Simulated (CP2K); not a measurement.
# AgI (F-43m) in CP2K: reference runs

Aim: a first look at AgI with PBE, on the cell as given and on a disturbed one, and energy against volume gives the equilibrium volume and stiffness.

Program: CP2K 2026.2. These are calculated values, not measurements. Logs are shortened: lines on timing, memory, paths and dates and some standing lists are left out, and cuts for length are marked.

## (1) The crystal as given

Symmetry: F-43m, No. 216, cubic system. The conventional cell has a = 6.473 Å, b = 6.473 Å, c = 6.473 Å, α = 90.00°, β = 90.00°, γ = 90.00°. I (site symmetry -43m) has 4 Ag at 2.80 Å as nearest neighbours. Ag (site symmetry -43m) is surrounded by 4 I at 2.80 Å.

Measurements of this composition are mostly on another form, of space group No. 229.

## (2) Single point, PBE

Contents of agi_scf.inp:

```
&GLOBAL
  PROJECT agi_scf
  RUN_TYPE ENERGY_FORCE
  PRINT_LEVEL LOW
&END GLOBAL
&FORCE_EVAL
  METHOD QS
  STRESS_TENSOR ANALYTICAL
  &DFT
    BASIS_SET_FILE_NAME BASIS_MOLOPT_UZH
    POTENTIAL_FILE_NAME POTENTIAL_UZH
    &MGRID
      CUTOFF 450
      REL_CUTOFF 60
      NGRIDS 5
    &END MGRID
    &QS
      METHOD GPW
      EPS_DEFAULT 1.0E-10
    &END QS
    &KPOINTS
      SCHEME MONKHORST-PACK 7 7 7
      GAMMA_CENTERED T
      SYMMETRY T
      SYMMETRY_BACKEND SPGLIB
    &END KPOINTS
    &SCF
      SCF_GUESS ATOMIC
      EPS_SCF 1.0E-6
      MAX_SCF 100
      ADDED_MOS 13
      CHOLESKY OFF
      EPS_EIGVAL 1.0E-7
      &DIAGONALIZATION ON
        ALGORITHM STANDARD
      &END DIAGONALIZATION
      &MIXING ON
        METHOD BROYDEN_MIXING
        ALPHA 0.4
        BETA 1.5
        NBUFFER 8
      &END MIXING
      &SMEAR ON
        METHOD FERMI_DIRAC
        ELECTRONIC_TEMPERATURE 580.23
      &END SMEAR
    &END SCF
    &XC
      &XC_FUNCTIONAL PBE
      &END XC_FUNCTIONAL
    &END XC
    &PRINT
      &KPOINTS ON
      &END KPOINTS
      &MULLIKEN ON
        &EACH
          QS_SCF 0
          GEO_OPT 0
          CELL_OPT 0
          MD 0
        &END EACH
        ADD_LAST NUMERIC
      &END MULLIKEN
      &MO ON
        ENERGIES T
        OCCUPATION_NUMBERS T
        &EACH
          QS_SCF 0
          GEO_OPT 0
          CELL_OPT 0
          MD 0
        &END EACH
        ADD_LAST NUMERIC
      &END MO
      &LOWDIN ON
        &EACH
          QS_SCF 0
          GEO_OPT 0
          CELL_OPT 0
          MD 0
        &END EACH
        ADD_LAST NUMERIC
      &END LOWDIN
      &HIRSHFELD ON
        SHAPE_FUNCTION DENSITY
        &EACH
          QS_SCF 0
          GEO_OPT 0
          CELL_OPT 0
          MD 0
        &END EACH
        ADD_LAST NUMERIC
      &END HIRSHFELD
      &E_DENSITY_CUBE ON
        STRIDE 1
        &EACH
          QS_SCF 0
          GEO_OPT 0
          CELL_OPT 0
          MD 0
        &END EACH
        ADD_LAST NUMERIC
      &END E_DENSITY_CUBE
      &V_HARTREE_CUBE ON
        STRIDE 1
        &EACH
          QS_SCF 0
          GEO_OPT 0
          CELL_OPT 0
          MD 0
        &END EACH
        ADD_LAST NUMERIC
      &END V_HARTREE_CUBE
      &ELF_CUBE ON
        STRIDE 1
        &EACH
          QS_SCF 0
          GEO_OPT 0
          CELL_OPT 0
          MD 0
        &END EACH
        ADD_LAST NUMERIC
      &END ELF_CUBE
    &END PRINT
  &END DFT
  &SUBSYS
    &CELL
      ABC 4.5771021946 4.5771021947 4.5771021946
      ALPHA_BETA_GAMMA 60.0000000002 60.0000000003 60.0000000004
      PERIODIC XYZ
    &END CELL
    &COORD
      SCALED
      I   0.7500000000 0.7500000000 0.7500000000
      Ag  0.0000000000 0.0000000000 0.0000000000
    &END COORD
    &KIND I
      BASIS_SET TZVP-MOLOPT-PBE-GTH-q7
      POTENTIAL GTH-PBE-q7
    &END KIND
    &KIND Ag
      BASIS_SET TZVP-MOLOPT-PBE-GTH-q11
      POTENTIAL GTH-PBE-q11
    &END KIND
    &PRINT
      &ATOMIC_COORDINATES ON
      &END ATOMIC_COORDINATES
      &CELL ON
      &END CELL
    &END PRINT
  &END SUBSYS
  &PRINT
    &FORCES ON
    &END FORCES
    &STRESS_TENSOR ON
    &END STRESS_TENSOR
  &END PRINT
&END FORCE_EVAL
```

Potentials or basis: POTENTIAL_UZH I GTH-PBE-q7, Ag GTH-PBE-q11; TZVP-MOLOPT-PBE-GTH basis.

Started as:

```bash
> OMP_NUM_THREADS=1 cp2k.psmp -i agi_scf.inp -o agi_scf.out
```

agi_scf.out:

```text

 CP2K| version string:                                       CP2K version 2026.2
 CP2K| Input file name                                               agi_scf.inp

 GLOBAL| Force Environment number                                              1
 GLOBAL| Basis set file name                                    BASIS_MOLOPT_UZH
 GLOBAL| Potential file name                                       POTENTIAL_UZH
 GLOBAL| MM Potential file name                                     MM_POTENTIAL
 GLOBAL| Coordinate file name                                      __STD_INPUT__
 GLOBAL| Method name                                                        CP2K
 GLOBAL| Project name                                                    agi_scf
 GLOBAL| Run type                                                   ENERGY_FORCE
 GLOBAL| FFT library                                                       FFTW3
[... 8 lines left out ...]
 GLOBAL| CPU model name                                                  UNKNOWN

 CELL| Volume [angstrom^3]:                                            67.804236
 CELL| Vector a [angstrom]:       4.577     0.000     0.000   |a| =     4.577102
 CELL| Vector b [angstrom]:       2.289     3.964     0.000   |b| =     4.577102
 CELL| Vector c [angstrom]:       2.289     1.321     3.737   |c| =     4.577102
 CELL| Angle (b,c), alpha [degree]:                                    60.000000
 CELL| Angle (a,c), beta  [degree]:                                    60.000000
 CELL| Angle (a,b), gamma [degree]:                                    60.000000
 CELL| Numerically orthorhombic:                                              NO
 CELL| Periodicity                                                           XYZ

 CELL_REF| Volume [angstrom^3]:                                        67.804236
 CELL_REF| Vector a [angstrom     4.577     0.000     0.000   |a| =     4.577102
 CELL_REF| Vector b [angstrom     2.289     3.964     0.000   |b| =     4.577102
 CELL_REF| Vector c [angstrom     2.289     1.321     3.737   |c| =     4.577102
 CELL_REF| Angle (b,c), alpha [degree]:                                60.000000
 CELL_REF| Angle (a,c), beta  [degree]:                                60.000000
 CELL_REF| Angle (a,b), gamma [degree]:                                60.000000
 CELL_REF| Numerically orthorhombic:                                          NO
 CELL_REF| Periodicity                                                       XYZ

[... 9 lines left out ...]

  Total number of            - Atomic kinds:                                   2
                             - Atoms:                                          2
                             - Shell sets:                                     2
                             - Shells:                                        17
                             - Primitive Cartesian functions:                  9
                             - Cartesian basis functions:                     58
                             - Spherical basis functions:                     51

  Maximum angular momentum of- Orbital basis functions:                        3
                             - Local part of the GTH pseudopotential:          0
                             - Non-local part of the GTH pseudopotential:      4

 MODULE QUICKSTEP: ATOMIC COORDINATES IN ANGSTROM

   Atom Kind Element         X             Y             Z       Z(eff)     Mass
      1    1 I    53      6.865653      3.963887      2.802891   7.0000 126.9045
      2    2 Ag   47      0.000000      0.000000      0.000000  11.0000 107.8682

 SCF PARAMETERS         Density guess:                                    ATOMIC
                        --------------------------------------------------------
                        max_scf:                                             100
[... 7 lines left out ...]
                        --------------------------------------------------------
                        level_shift [a.u.]:                             0.000000
                        added MOs                                        13    0
                        --------------------------------------------------------
                        Mixing method:                            BROYDEN_MIXING
                                                charge density mixing in g-space
                        --------------------------------------------------------
                        Smear method:                                FERMI_DIRAC
                        Electronic temperature [K]:                        580.2
                        Electronic temperature [a.u.]:                  1.84E-03
                        Accuracy threshold:                             1.00E-10
                        --------------------------------------------------------
                        No outer SCF

 *******************************************************************************
[... 17 lines left out ...]
 BRILLOUIN|     6           0.06997       -0.42857       -0.42857        0.28571
[... 12 lines left out ...]
 BRILLOUIN|    19           0.01749       -0.14286       -0.14286        0.00000
 BRILLOUIN|    20           0.00292        0.00000        0.00000        0.00000
 *******************************************************************************

 Extrapolation method: initial_guess

 Number of electrons:                                                         18
 Number of occupied orbitals:                                                  9
 Number of molecular orbitals:                                                22

 Number of orbital functions:                                                 51
 Number of independent orbital functions:                                     51

 SCF WAVEFUNCTION OPTIMIZATION

  Step     Update method      Time    Convergence         Total energy    Change
  ------------------------------------------------------------------------------
     1 NoMix/Diag. 0.40E+00    1.5     0.55815920       -48.6512970901 -4.87E+01
     2 Broy./Diag. 0.40E+00    1.6     0.00932709       -48.8596863030 -2.08E-01
     3 Broy./Diag. 0.40E+00    1.6     0.01697268       -48.6859134846  1.74E-01
     4 Broy./Diag. 0.40E+00    1.6     0.00793059       -48.5917244918  9.42E-02
     5 Broy./Diag. 0.40E+00    1.6     0.00083446       -48.6105463127 -1.88E-02
     6 Broy./Diag. 0.40E+00    1.6     0.00071606       -48.6171267782 -6.58E-03
     7 Broy./Diag. 0.40E+00    1.7     0.00014832       -48.6146482370  2.48E-03
     8 Broy./Diag. 0.40E+00    1.7     0.00012271       -48.6128515979  1.80E-03
     9 Broy./Diag. 0.40E+00    1.7     0.00008567       -48.6129014220 -4.98E-05
    10 Broy./Diag. 0.40E+00    1.7     0.00003223       -48.6130231129 -1.22E-04
    11 Broy./Diag. 0.40E+00    1.7     0.00000614       -48.6129986998  2.44E-05
    12 Broy./Diag. 0.40E+00    1.7     0.00000101       -48.6130020119 -3.31E-06
    13 Broy./Diag. 0.40E+00    1.7     0.00000177       -48.6130055396 -3.53E-06
    14 Broy./Diag. 0.40E+00    1.7     0.00000067       -48.6130105208 -4.98E-06

  *** SCF run converged in    14 steps ***

  Electronic density on regular grids:        -17.9999999987        0.0000000013
  Core density on regular grids:               17.9999999968       -0.0000000032
  Total charge density on r-space grids:       -0.0000000018
  Total charge density g-space grids:          -0.0000000018

  Overlap energy of the core charge distribution:               0.00000000218686
  Self energy of the core charge distribution:                -84.29350009914080
  Core Hamiltonian energy:                                     25.33192375867604
  Hartree energy:                                              18.47474158720738
  Exchange-correlation energy:                                 -8.12617576887990
  Electronic entropic energy:                                  -0.00000000087748
  Fermi energy:                                                 0.11989231448067

  Total energy:                                               -48.61301052082793
  Total energy (extrapolated to T->0):                        -48.61301052038919

 MO| EIGENVALUES AND OCCUPATION NUMBERS FOR K POINT 1
 MO|
 MO|  Index      Eigenvalue [a.u.]        Eigenvalue [eV]             Occupation
 MO|      1              -0.367069              -9.988449               2.000000
 MO|      2              -0.062530              -1.701530               2.000000
 MO|      3              -0.056005              -1.523968               2.000000
 MO|      4              -0.056005              -1.523968               2.000000
 MO|      5              -0.016632              -0.452582               2.000000
 MO|      6              -0.016632              -0.452582               2.000000
[... 385 lines left out ...]
 MO|     21               0.775516              21.102871               0.000000
 MO|     22               0.775516              21.102874               0.000000
 MO| Sum:                                                              18.000000
 MO| E(Fermi):            0.119892 a.u.          3.262436 eV

 [... the levels of further k-points ...]

 The electron density is written in Cube    file format to the file:

 agi_scf-ELECTRON_DENSITY-1_0.cube

 !-----------------------------------------------------------------------------!
                     Mulliken Population Analysis

 #  Atom  Element  Kind  Atomic population                           Net charge
       1     I        1          7.256321                             -0.256321
       2     Ag       2         10.743679                              0.256321
 # Total charge                             18.000000                 -0.000000

 !-----------------------------------------------------------------------------!

 !-----------------------------------------------------------------------------!
                           Hirshfeld Charges

  #Atom  Element  Kind  Ref Charge     Population                    Net charge
      1       I      1       7.000          7.086                        -0.086
      2       Ag     2      11.000         10.914                         0.086

  Total Charge                                                            0.000
 !-----------------------------------------------------------------------------!

 LOWDIN POPULATION ANALYSIS

 #  Atom  Element  Kind  Atomic population                           Net charge
       1     I        1          5.344122                              1.655878
       2     Ag       2         12.655878                             -1.655878
 # Total charge                             18.000000                 -0.000000

               ----- ELF is computed on the real space grid -----

 ELF is written in Cube    file format to the file:

 agi_scf-ELF_S1-1_0.cube

 ENERGY| Total FORCE_EVAL ( QS ) energy [hartree]            -48.613015192935926

 FORCES| Atomic forces [hartree/bohr]
 FORCES|   Atom     x               y               z               |f|
 FORCES|      1  3.43384681E-11 -2.66027727E-12 -1.09250499E-10   1.14550770E-10
 FORCES|      2  5.64833241E-12  2.49440899E-11  1.24408734E-10   1.27010411E-10
 FORCES| Sum     3.99868005E-11  2.22838126E-11  1.51582353E-11
 FORCES| Total atomic force                                       4.82212051E-11

 STRESS| Analytical stress tensor [bar]
 STRESS|                        x                   y                   z
 STRESS|      x        2.92715605414E+04  -2.81215938437E-02  -1.98239107638E-02
 STRESS|      y       -2.81215938437E-02   2.92715928768E+04  -1.14440772482E-02
 STRESS|      z       -1.98239107638E-02  -1.14440772482E-02   2.92716008983E+04
 STRESS| 1/3 Trace                                             2.92715847722E+04
 STRESS| Determinant                                           2.50806453829E+13

 STRESS| Eigenvectors and eigenvalues of the analytical stress tensor [bar]
 STRESS|                        1                   2                   3
 STRESS| Eigenvalues   2.92715361758E+04   2.92716089909E+04   2.92716091498E+04
 STRESS|      x           0.816088179959     -0.220275826535     -0.534302014572
 STRESS|      y           0.472045369958     -0.279321690904      0.836153431908
 STRESS|      z           0.333426530487      0.934589724550      0.123970946324
```

Wall time 32 s (1 thread of Arm Neoverse V2, shared host); peak memory 0.34 GiB.

Results:

```
Free energy            : -1322.8274 eV
Pressure               : 2.9 GPa
Band gap on the k mesh : 1.35 eV, direct
Mulliken charges       : I -0.26; Ag +0.26 e
Hirshfeld charges      : I -0.09; Ag +0.09 e
```

Levels at points of the mesh, in eV from the valence-band top:
| k point | band 7 | band 8 | band 9 | band 10 | band 11 | band 12 |
| --- | --- | --- | --- | --- | --- | --- |
| (0.00, 0.00, 0.00) | 0.00 | 0.00 | 0.00 | 1.35 | 6.12 | 6.12 |

Caveat: Mulliken charges move with the basis; spin-orbit coupling is left out, which moves the levels of the heavy elements; the basis of atomic orbitals isn't converged, which shifts pressures, moduli and gaps.

[end of part 1 of 3]
